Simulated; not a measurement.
The cell is COD entry 1523508, as deposited and not checked against the literature; nothing was relaxed. The listed cell was then made from it by scaling, straining or moving an atom.

HfRu: DFT, PBEsol, PAW with the program's default frozen-core files, scalar-relativistic. What sets it apart from a plain run of this crystal: functional pbesol, volume scaled by 1.04.

Command: `dft run input.yaml --threads 1 --pin off --max-ram 2048MiB --backend cpu --events-out ev --progress --plain --runs-dir out` The run took 2.3 s on 1 thread of AMD EPYC 9R45 96-Core Processor (Zen 5) (shared host), peak memory 0.48 GiB.

```yaml
crystal:
  lattice:
    - [3.2674390773, 0.0, 0.0]
    - [0.0, 3.2674390773, 0.0]
    - [0.0, 0.0, 3.2674390773]
  atoms:
    - { symbol: Hf, position: [0.0, 0.0, 0.0] }
    - { symbol: Ru, position: [0.5, 0.5, 0.5] }
kpoints:
  mp_grid: { grid: [11, 11, 11] }
scf:
  occupations: { method: fermi_dirac, width: 0.08 }
hamiltonian:
  xc: pbesol
  pseudopotentials: { kind: paw }
output:
  forces: true
  stress: true
  eigenvalues: true
  efg: { contact_densities: true }
```

Output (standing set-up lines are left out):

```
Functional definition: PBEsol
  exchange = pbesol_x
  correlation = pbesol_c
Crystal: 2 atoms, lattice volume = 34.884 Å³
Space group: Pm-3m (ITA 221), of the structure as read, at distance tolerance 3.3e-5 Å
PAW frozen core: Hf, regenerated for the run's functional, and the local potential with it (the file was generated under x = pbe(κ = 0.804, μ = 0.2195149727645171), c = pbe(β = 0.06672455060314922))
PAW frozen core: Ru, regenerated for the run's functional, and the local potential with it (the file was generated under x = pbe(κ = 0.804, μ = 0.2195149727645171), c = pbe(β = 0.06672455060314922))
Functional: x = pbesol(κ = 0.804, μ = 0.12345679012345678), c = pbesol(β = 0.046)
SCF iter   1: F=—  HF=-21416.006714 eV  |F-HF|=—  |Δ(HF+E_count)|=         —  Δρ=1.47e-2  dr2=1.34e-1  ethr=1.77e-3  ⟨swp⟩=5.4  Hψ=5741  notcnv=0
preconditioner: auto → Kerker (q_TF=auto, 2.814 Å⁻¹)  [metal: Δε(μ)=0.117 eV  Ē_g=14.827 eV  σ=0.080 eV  W_gap=0.34  n_scr=18 (ndim 8)  ℏωp=35.6 eV  f_vac=0.000  D(μ)=0.43/eV (n_scr^D=0)]
SCF iter   2: F=—  HF=-21415.995039 eV  |F-HF|=—  |Δ(HF+E_count)|=   1.17e-2  Δρ=7.14e-3  dr2=3.53e-2  ethr=3.19e-4  ⟨swp⟩=1.1  Hψ=1908  notcnv=0
SCF iter   3: F=—  HF=-21415.990770 eV  |F-HF|=—  |Δ(HF+E_count)|=   4.27e-3  Δρ=1.23e-3  dr2=7.10e-4  ethr=8.41e-5  ⟨swp⟩=1.1  Hψ=1467  notcnv=0
SCF iter   4: F=—  HF=-21415.990704 eV  |F-HF|=—  |Δ(HF+E_count)|=   6.52e-5  Δρ=5.34e-4  dr2=1.76e-4  ethr=1.69e-6  ⟨swp⟩=2.3  Hψ=2567  notcnv=0
SCF iter   5: F=—  HF=-21415.990520 eV  |F-HF|=—  |Δ(HF+E_count)|=   1.85e-4  Δρ=2.07e-4  dr2=7.67e-6  ethr=4.19e-7  ⟨swp⟩=2.0  Hψ=2548  notcnv=0
SCF iter   6: F=—  HF=-21415.990514 eV  |F-HF|=—  |Δ(HF+E_count)|=   5.41e-6  Δρ=6.81e-5  dr2=1.33e-6  ethr=1.83e-8  ⟨swp⟩=2.0  Hψ=2635  notcnv=0
SCF iter   7: F=-21415.990514 eV  HF=-21415.990514 eV  |F-HF|=4.11e-8  |Δ(HF+E_count)|=   2.15e-7  Δρ=1.86e-5  dr2=8.84e-8  ethr=2.38e-10  ⟨swp⟩=3.7  Hψ=6200  notcnv=0
SCF 1 converged in 7 iterations: F = -21415.990514 eV  dr2 = 8.84e-8
  greatest PAW one-centre occupation: 0.999 electrons in one spin orbital (limit 2), on the Ru atom at site 1 (counted from 0), in its partial waves of l = 0
SCF converged after 7 iterations
Free energy (F): -21415.990514 eV
Harris-Foulkes:  -21415.990514 eV  (|F-HF|=4.11e-8)
Internal energy: -21415.981241 eV  (E = F + TS)
E sigma→0 (E₀):  -21415.985877 eV
Entropy (-TS):   -0.009273 eV (-4.637 meV/atom)
Fermi energy:    21.745241 eV
--- Per-component energies (eV) ---
  E_band       = 6.458469
  E_kinetic    = 938.061537
  E_local      = -6212.574708  (includes V_loc(G=0)·N_el)
  E_nonlocal   = -892.642370
  E_hartree    = 2741.664429
  E_xc         = -487.220400
  E_vxc        = -504.586136  (∫ρ·V_xc dr)
  E_paw        = -10207.704059  (= ΣΔE_a)
  E_vpaw       = 1194.872683  (= ΣTr[D̂ρ^β])
  E_aug_tail   = -0.000192  (compensation charges beyond the density's cutoff)
  E_ewald      = -7297.069866
  E_core_change = 1.504388  (= ΣΔE_core)
  E_smearing   = -0.009273  (= −TS)
  E_closure    = -0.000000  (closes the sum)
  Σ components = -21415.990514   (vs F -21415.990514, Δ=0.00e0)
--- Forces (eV/Å), atoms counted from 1 ---
  atom   1  Hf    -0.00000000    -0.00000000    -0.00000000
  atom   2  Ru     0.00000000    -0.00000000     0.00000000
  max |Σ_I F_I| component: 7.30e-29 eV/Å
--- Stress (GPa, compression-positive) ---
      -10.240475      -0.000000       0.000000
       -0.000000     -10.240475       0.000000
        0.000000       0.000000     -10.240475
  P = ⅓ Tr σ = -10.2405 GPa (-102.405 kbar)
--- PAW observables at the nuclei: V_zz in 10²¹ V/m², potentials from the cell's mean, atoms counted from 1 ---
  atom   1  Hf V_zz =    +0.000000   η = 0.0000   by run symmetry: forbidden
            electrostatic potential = -14186.269875 V   contact ρ = 7519145.823353 e/Å³
  atom   2  Ru V_zz =    -0.000000   η = 0.0000   by run symmetry: forbidden
            electrostatic potential = -6802.794253 V   contact ρ = 718372.075206 e/Å³
--- Band table (eV; the first three rows and the last of 56) ---
  k-point 0: bands = ["-50.6922", "-40.1760", "-20.6956", "-20.6956", "-20.6956", "-8.7052", "-8.7052", "-8.7052", "9.8828", "9.8828", "9.8828", "9.8921", "9.8921", "9.8921", "9.9058", "14.0472", "17.0834", "17.0834", "20.2493", "20.2493", "20.2493", "23.8310", "23.8310", "27.2698", "27.2698", "27.2698"]
  k-point 1: bands = ["-50.6918", "-40.1751", "-20.7011", "-20.6948", "-20.6948", "-8.7342", "-8.7044", "-8.7044", "9.8811", "9.8837", "9.8837", "9.8889", "9.8925", "9.8925", "9.9047", "14.2217", "17.1669", "17.2077", "20.2296", "20.2296", "20.2969", "23.6391", "23.8922", "26.5748", "26.5748", "27.1603"]
  k-point 2: bands = ["-50.6907", "-40.1726", "-20.7160", "-20.6925", "-20.6925", "-8.8114", "-8.7023", "-8.7023", "9.8766", "9.8807", "9.8847", "9.8847", "9.8952", "9.8952", "9.9017", "14.7249", "17.4116", "17.5406", "20.1836", "20.1836", "20.4305", "23.1162", "24.0089", "25.4422", "25.4422", "26.8652"]
  k-point 55: bands = ["-50.6784", "-40.1369", "-20.7538", "-20.7533", "-20.7533", "-8.9827", "-8.9827", "-8.9807", "9.8766", "9.8766", "9.8766", "9.8832", "9.9066", "9.9066", "9.9069", "18.7456", "18.9056", "18.9056", "20.0178", "20.0178", "20.0419", "21.9880", "21.9880", "27.5906", "27.5906", "28.7075"]
```
